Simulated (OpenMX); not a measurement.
The system is SiC (Moissanite 3C).

```xyz
2
Lattice="0.0000 2.1790 2.1790 2.1790 0.0000 2.1790 2.1790 2.1790 0.0000" Properties=species:S:1:pos:R:3 pbc="T T T"
Si    0.0000    0.0000    0.0000
C     3.2685    3.2685    3.2685
```

Base run:

| Item | Value |
| --- | --- |
| Program | OpenMX 3.8.5 |
| Functional | PBE |
| Potentials or basis | OpenMX 2013 PBE set, Si7.0-s2p2d1, C6.0-s2p2d1, grid cutoff 300 Ry |
| k mesh | 11 × 11 × 11 |
| Occupations | fermi-dirac, width 0.05 eV |
| Spin | no spin polarisation |

Its results: band gap on the k mesh 1.47 eV, indirect (least direct gap 4.62 eV); pressure 4.7 GPa.

Q: The run is repeated on the same cell with these changes: functional from PBE to LDA; potentials or basis from OpenMX 2013 PBE set, Si7.0-s2p2d1, C6.0-s2p2d1, grid cutoff 300 Ry to OpenMX 2013 LDA set, Si7.0-s2p2d1, C6.0-s2p2d1, grid cutoff 300 Ry. What comes out?

A: Band gap on the k mesh 1.42 eV, indirect (least direct gap 4.60 eV); pressure -2.4 GPa.

Caveats: the mesh misses the band edges, which the band path finds closer together; the basis of atomic orbitals isn't converged, which shifts pressures, moduli and gaps.

Not every run made on this cell is shown here.

Wall times with 2 atoms in the input: PBE band structure, 59 s on one thread of Arm Neoverse V2; LDA band structure, 82 s on one thread of Intel Xeon 6975P-C (Granite Rapids). Launch command: `openmx SiC.dat -nt 1 > SiC.std`. Each time covers all that its run computed. The hosts were shared with other jobs, which can slow a run.
